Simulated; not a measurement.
# FeS: computed properties

These are results of an electronic-structure code, DFT PBE, scalar-relativistic, plane waves, PAW, not measurements.

Cutoff 420 eV; k points 15×15×8 on the computed 4-atom cell (Γ-centred); Gaussian smearing, width 0.10 eV; no spin polarisation.

The structure is relaxed at this level of theory with its symmetry kept.

```yaml
crystal:
  lattice:
    - [3.33029, 0.00000, 0.00000]
    - [-1.66514, 2.88412, 0.00000]
    - [0.00000, 0.00000, 5.09008]
  atoms:
    - { symbol: Fe, position: [0.00000, 0.00000, 0.00000] }
    - { symbol: Fe, position: [0.00000, 0.00000, 0.50000] }
    - { symbol: S, position: [0.33333, 0.66667, 0.25000] }
    - { symbol: S, position: [0.66667, 0.33333, 0.75000] }
```

```json
{
  "Space group": "P6_3/mmc (No. 194)",
  "Volume per atom": "12.22 Å³",
  "Formation energy from the elements' standard states (uncorrected)": "-0.248 eV/atom",
  "Kohn–Sham band gap": "none (metal)",
  "Density of states at the Fermi level": "4.27 states/eV per cell",
  "Löwdin character within 0.5 eV of the Fermi level": "Fe 3d 85 %, S 3p 11 %",
  "Bulk modulus": "176 GPa",
  "Its pressure derivative": "4.8",
  "Bader charges (e)": "Fe (2 in the cell) 0.69, S (2 in the cell) -0.69"
}
```

Spin polarisation was left out, and a magnetic state may lie lower.

A ferromagnetic start lost its moments in a first run, so spin was left out; other magnetic orders weren't tried.

Cost: 9 runs of about 4.2 core-minutes in all, on Arm Neoverse V2 (shared hosts).